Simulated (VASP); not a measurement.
Wanted: the native input for a VASP 6.6.1 run.

* Task: electric field gradients
* Functional: PBE
* Potentials or basis: VASP PAW PBE potentials, release 64 (Ta_pv, C)
* Cutoff: 520 eV
* k mesh: 10 × 10 × 10
* Occupations: gaussian, width 0.02 eV
* Spin: no spin polarisation
* Further INCAR settings: ALGO = Fast; EDIFF = 1e-08

The structure of TaC lies in POSCAR:

```
TaC
1.0
    0.0000000000      2.2230000000      2.2230000000
    2.2230000000      0.0000000000      2.2230000000
    2.2230000000      2.2230000000      0.0000000000
Ta C
1 1
Direct
    0.0000000000      0.0000000000      0.0000000000
    0.5000000000      0.5000000000      0.5000000000
```

These files were run (other wordings do the same):

INCAR

```
  PREC = Accurate
  ENCUT = 520
  EDIFF = 1E-8
  ISMEAR = 0
  SIGMA = 0.02
  LREAL = F
  LASPH = T
  NELM = 80
  ALGO = Fast
  ISIF = 2
  LWAVE = F
  LCHARG = F
  GGA = PE
  LEFG = T
```

KPOINTS

```
regular mesh
0
Gamma
  10 10 10
```

Potentials or basis: VASP PAW PBE potentials, release 64 (Ta_pv, C).

Run with:

```console
$ cat potpaw_PBE.64/Ta_pv/POTCAR potpaw_PBE.64/C/POTCAR > POTCAR
$ mpirun -np 1 vasp_std > vasp.out
```

It gave:

- Pressure: 7.3 GPa
- Band gap on the k mesh: none (metal or under the smearing width)

It took 11 s on 1 thread of Intel(R) Xeon(R) Platinum 8559C (Emerald Rapids), on a shared host, peak memory 0.14 GiB.
